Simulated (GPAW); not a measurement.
# GaP (P6_3mc) in GPAW: a series of runs, part 2 of 2

GPAW 26.7.0.

### Step 4. Relaxation of cell and atoms, OLYP+D3(BJ), target pressure -2 GPa, at which the enthalpy is minimised

run.py

```python
from ase.calculators.mixing import SumCalculator
from ase.filters import FrechetCellFilter
from ase.io import read, write
from ase.optimize import FIRE
from ase.units import GPa
from dftd3.ase import DFTD3
from gpaw import GPAW, PW, setup_paths

setup_paths.insert(0, '.')

atoms = read('GaP.cif')

calc = GPAW(mode=PW(600),
            xc='GGA_X_OPTX+GGA_C_LYP',
            kpts={'size': (6, 6, 3), 'gamma': True},
            occupations={'name': 'fermi-dirac', 'width': 0.05},
            nbands=18,
            convergence={'density': 1e-05, 'energy': 1e-05},
            eigensolver='davidson',
            maxiter=150,
            txt='gpaw.txt')
atoms.calc = SumCalculator([calc, DFTD3(method='olyp', damping='d3bj')])
opt = FIRE(FrechetCellFilter(atoms, scalar_pressure=-2 * GPa), trajectory='relax.traj', logfile='-')
done = opt.run(fmax=0.02, steps=60)
calc.write('gs.gpw')
write('result.traj', atoms)
print('Converged:', done)
print('Cell:', atoms.cell.cellpar().round(4))
print('Volume:', round(atoms.get_volume(), 4))
print(atoms.get_scaled_positions().round(5))
```

GaP.cif

```cif
data_GaP
_cell_length_a 3.84171888
_cell_length_b 3.84171888
_cell_length_c 6.33293273
_cell_angle_alpha 90.00000000
_cell_angle_beta 90.00000000
_cell_angle_gamma 120.00000000
_space_group_name_H-M_alt 'P6_3mc'
_space_group_name_Hall 'P 6c -2c'
_space_group_IT_number 186
loop_
_space_group_symop_operation_xyz
'x,y,z'
'x-y,x,z+1/2'
'-y,x-y,z'
'-x,-y,z+1/2'
'-x+y,-x,z'
'y,-x+y,z+1/2'
'y,x,z+1/2'
'x,x-y,z'
'x-y,-y,z+1/2'
'-y,-x,z'
'-x,-x+y,z+1/2'
'-x+y,y,z'
loop_
_atom_site_label
_atom_site_type_symbol
_atom_site_symmetry_multiplicity
_atom_site_Wyckoff_symbol
_atom_site_fract_x
_atom_site_fract_y
_atom_site_fract_z
_atom_site_occupancy
Ga1 Ga 2 b 0.3333333333 0.6666666667 0.0000544900 1
P1 P 2 b 0.3333333333 0.6666666667 0.3739455100 1
```

Potentials or basis: PAW data sets generated in the run's folder for this functional, pw.

Launch:

```sh
gpaw-setup -f GGA_X_OPTX+GGA_C_LYP Ga P
OMP_NUM_THREADS=1 python run.py
```

The run converged. Its results:

* Free energy: -19.3413 eV
* Relaxed volume: 20.02 Å³/atom
* Relaxed cell: a = 3.829 Å, b = 3.829 Å, c = 6.308 Å, α = 90.00°, β = 90.00°, γ = 120.00°
* Space group after relaxing (to 0.05 Å): P6_3mc (No. 186)
* Energy change on relaxing (the enthalpy is what falls): -3.2 meV/atom
* Ionic steps: 6
* Pressure after relaxing: -2.0 GPa
* Largest force after relaxing: 0.011 eV/Å
* Band gap on the k mesh: 1.67 eV, direct
* Dispersion energy per atom: -0.917 eV

Forces on the atoms (eV/Å):
```
Ga   0.000  0.000 -0.011
Ga   0.000  0.000 -0.011
P    0.000  0.000  0.011
P    0.000  0.000  0.011
```

Stress tensor (GPa, compression positive):
```
-2.05  0.00  0.00
 0.00 -2.05  0.00
 0.00  0.00 -1.97
```

Step by step:
| step | energy change (eV) | largest force (eV/Å) | pressure (GPa) | volume (Å³) |
| --- | --- | --- | --- | --- |
| 1 | 0.0000 | 0.0171 | -2.89 | 80.94 |
| 2 | -0.0012 | 0.0128 | -2.82 | 80.88 |
| 3 | -0.0035 | 0.0055 | -2.69 | 80.74 |
| 4 | -0.0065 | 0.0034 | -2.50 | 80.56 |
| 5 | -0.0097 | 0.0100 | -2.27 | 80.34 |
| 6 | -0.0129 | 0.0111 | -2.02 | 80.10 |

Final structure:
```yaml
crystal:
  lattice:
    - [3.82915, 0.00000, 0.00000]
    - [-1.91458, 3.31614, 0.00000]
    - [0.00000, 0.00000, 6.30788]
  atoms:
    - { symbol: Ga, position: [0.33333, 0.66667, 0.00023] }
    - { symbol: Ga, position: [0.66667, 0.33333, 0.50022] }
    - { symbol: P, position: [0.33333, 0.66667, 0.37377] }
    - { symbol: P, position: [0.66667, 0.33333, 0.87378] }
```

Levels at points of the mesh, in eV from the valence-band top:
```csv
k point,band 6,band 7,band 8,band 9,band 10,band 11
"(0.00, 0.00, 0.00)",-0.19,0.00,0.00,1.67,2.27,3.80
"(0.50, 0.50, 0.00)",-2.73,-2.42,-1.20,1.83,3.15,4.09
```

Caveat: the data sets keep Ga 3d, Li 1s and Be 1s frozen, and some such compounds lay over 1.5 % in volume off other programs; the real-space grid changes only in steps as the cell moves; an odd mesh through Γ misses points on the zone boundary, where band edges often lie.

### Step 5. Relaxation of cell and atoms, r2SCAN+D3(BJ), target pressure 5 GPa, at which the enthalpy is minimised

run.py

```python
from ase.calculators.mixing import SumCalculator
from ase.filters import FrechetCellFilter
from ase.io import read, write
from ase.optimize import LBFGS
from ase.units import GPa
from dftd3.ase import DFTD3
from gpaw import GPAW, PW

atoms = read('POSCAR')

calc = GPAW(mode=PW(600),
            xc='MGGA_X_R2SCAN+MGGA_C_R2SCAN',
            kpts={'size': (6, 6, 3), 'gamma': True},
            occupations={'name': 'fermi-dirac', 'width': 0.05},
            nbands=18,
            convergence={'density': 1e-05, 'energy': 1e-05},
            maxiter=150,
            txt='gpaw.txt')
atoms.calc = SumCalculator([calc, DFTD3(method='r2scan', damping='d3bj')])
opt = LBFGS(FrechetCellFilter(atoms, scalar_pressure=5 * GPa), trajectory='relax.traj', logfile='-')
done = opt.run(fmax=0.02, steps=40)
calc.write('gs.gpw')
write('result.traj', atoms)
print('Converged:', done)
print('Cell:', atoms.cell.cellpar().round(4))
print('Volume:', round(atoms.get_volume(), 4))
print(atoms.get_scaled_positions().round(5))
```

POSCAR

```
GaP
1.0
    3.8417188846      0.0000000000      0.0000000000
   -1.9208594423      3.3270261483      0.0000000000
    0.0000000000      0.0000000000      6.3329327300
Ga P
2 2
Direct
    0.3333333333      0.6666666667      0.0000544900
    0.6666666667      0.3333333333      0.5000544900
    0.3333333333      0.6666666667      0.3739455100
    0.6666666667      0.3333333333      0.8739455100
```

Potentials or basis: GPAW PAW data sets (gpaw-data 1.2.1), pw.

Launch:

```sh
OMP_NUM_THREADS=1 python run.py
```

The run converged. Its results:

| Property | Result |
| --- | --- |
| Free energy | -40.5337 eV |
| Relaxed volume | 19.36 Å³/atom |
| Relaxed cell | a = 3.785 Å, b = 3.785 Å, c = 6.240 Å, α = 90.00°, β = 90.00°, γ = 120.00° |
| Space group after relaxing (to 0.05 Å) | P6_3mc (No. 186) |
| Energy change on relaxing (the enthalpy is what falls) | +14.2 meV/atom |
| Ionic steps | 4 |
| Pressure after relaxing | 5.0 GPa |
| Band gap on the k mesh | 1.76 eV, indirect (least direct gap 1.92 eV) |
| Dispersion energy per atom | -0.156 eV |

Forces in eV/Å, atoms in the order of the input:
```
Ga   0.000  0.000  0.003
Ga   0.000  0.000  0.003
P    0.000  0.000 -0.003
P    0.000  0.000 -0.003
```

Stress tensor (GPa, compression positive):
```
4.93 0.00 0.00
0.00 4.93 0.00
0.00 0.00 5.10
```

The path:
```tsv
step	energy change (eV)	largest force (eV/Å)	pressure (GPa)	volume (Å³)
1	0.0000	0.0097	0.32	80.94
2	0.0021	0.0089	0.93	80.43
3	0.0621	0.0023	5.24	77.26
4	0.0567	0.0028	4.99	77.42
```

Final structure:
```xyz
4
Lattice="3.7852 0.0000 0.0000 -1.8926 3.2781 0.0000 0.0000 0.0000 6.2398" Properties=species:S:1:pos:R:3 pbc="T T T"
Ga    0.0000    2.1854    0.0014
Ga    1.8926    1.0927    3.1213
P     0.0000    2.1854    2.3323
P     1.8926    1.0927    5.4522
```

Levels at points of the mesh, in eV from the valence-band top:
| k point | band 5 | band 6 | band 7 | band 8 | band 9 | band 10 | band 11 | band 12 |
| --- | --- | --- | --- | --- | --- | --- | --- | --- |
| (0.00, 0.00, 0.00) | -1.38 | -0.22 | 0.00 | 0.00 | 1.92 | 2.83 | 3.94 | 3.94 |
| (0.50, 0.50, 0.00) | -4.58 | -3.03 | -2.73 | -1.33 | 1.76 | 3.44 | 4.10 | 4.95 |

Caveat: the data sets keep Ga 3d, Li 1s and Be 1s frozen, and some such compounds lay over 1.5 % in volume off other programs; the real-space grid changes only in steps as the cell moves; the PAW data sets were made with another functional, which shifts forces and pressure a little; an odd mesh through Γ misses points on the zone boundary, where band edges often lie.

### Step 6. The runs side by side

```tsv
task	level	potentials or basis	cell	k mesh	cutoff (eV)	maxiter	convergence	eigensolver	optimizer	fmax	gap on the mesh (eV)	pressure (GPa)
single point	LDA	the program's PAW data sets (release 1.2.1) made for this functional, pw	as given	7 × 7 × 4	500	120	default	-	-	-	1.25	-0.8
relaxation of cell and atoms	OLYP+D3(BJ)	PAW data sets generated in the run's folder for this functional, pw	relaxed to -2 GPa	6 × 6 × 3	600	150	-	davidson	FIRE	0.02 eV/Å	1.67	-2.0
relaxation of cell and atoms	r2SCAN+D3(BJ)	GPAW PAW data sets (gpaw-data 1.2.1), pw	relaxed to 5 GPa	6 × 6 × 3	600	150	-	-	LBFGS	0.02 eV/Å	1.76	5.0
```

Alike in all rows: no spin polarisation; smearing fermi-dirac 0.05 eV.

Caveats: the data sets keep Ga 3d, Li 1s and Be 1s frozen, and some such compounds lay over 1.5 % in volume off other programs; an odd mesh through Γ misses points on the zone boundary, where band edges often lie; the real-space grid changes only in steps as the cell moves (some runs); the cutoff is short for stress and forces, so pressures can be off by a GPa or more (some runs); the PAW data sets were made with another functional, which shifts forces and pressure a little (some runs).

Total energies depend on the potentials used, so only differences within one code and one set of settings carry meaning.
